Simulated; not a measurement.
Does relaxation matter for the field gradients of Li2PtF6?

Start: a refined structure from the COD, taken as it stands.

Space group P4_2/mnm (No. 136); a = 4.6427, c = 9.1234 Å.

| site | Wyckoff | site symmetry | x | y | z |
| --- | --- | --- | --- | --- | --- |
| Li | 4e | 2.mm | 0.5000 | 0.5000 | 0.1620 |
| Pt | 2a | m.mm | 0.0000 | 0.0000 | 0.0000 |
| F7 | 8j | ..m | 0.1939 | 0.1939 | 0.1599 |
| F15 | 4g | m.2m | 0.7042 | 0.2958 | 0.0000 |

One atom of each set is listed.

All values are calculated (DFT, PBE, plane waves and PAW, scalar-relativistic, 420 eV cutoff, Γ-centred 5×5×3 k-points, Fermi–Dirac smearing 0.02 eV), not measured.

The largest force at the start is 0.58 eV/Å. Relaxing the ions at fixed cell moves them by 0.030 Å at most (atom 7, F) and 0.021 Å rms.

| site | moved (Å) | first shell before | first shell after | V_zz before (10²¹ V/m²) | η before |
| --- | --- | --- | --- | --- | --- |
| Li | 0.010 | 6 F at 2.00–2.06 Å | 6 F at 1.99–2.04 Å | 0.034 | 0.77 |
| Pt | 0.000 | 6 F at 1.94 Å | 6 F at 1.96 Å | -4.04 | 0.25 |
| F7 | 0.030 | 1 Pt at 1.94 Å, 2 Li at 2.01–2.06 Å | 1 Pt at 1.96 Å, 2 Li at 2.01–2.04 Å | 21.2 | 0.20 |
| F15 | 0.015 | 1 Pt at 1.94 Å, 2 Li at 2.00 Å | 1 Pt at 1.96 Å, 2 Li at 1.99 Å | 21.6 | 0.17 |

Problem. How do the gradients change?

Solution. 

```
site  V_zz after  η after  change of V_zz
  Li       0.030     0.65            0.00
  Pt        4.47     0.61               –
  F7        21.6     0.20           +0.38
 F15        21.8     0.16           +0.25
```

The largest change of V_zz along a kept axis is on F7, from 21.2 to 21.6. The whole tensor moves most on Pt, by 2.39 along its most changed direction. In per cent, |V_zz| changes by +1 to +2 on F (all sites that start above 0.5, bar those whose gradient vanishes or changes sign or whose main axis turns by over 40°). On Pt the largest principal value lies along another axis in the second run, so the two V_zz can't be compared directly.

Spin–orbit coupling is left out, which by the program's warning shifts gradients at and beside heavy atoms such as Pt by some per cent, and by up to a factor of two.

Of two timed runs behind this (inputs of 18 atoms), the shorter took 8.5 s of wall time and the longer 22 s, on one thread of AMD EPYC 9R14 (Zen 4). Launch command: `dft run input.yaml --threads 1 --pin off --max-ram 2560MiB --backend cpu --events-out ev --progress --plain --runs-dir out`. The hosts were shared with other jobs. The program was a development build.
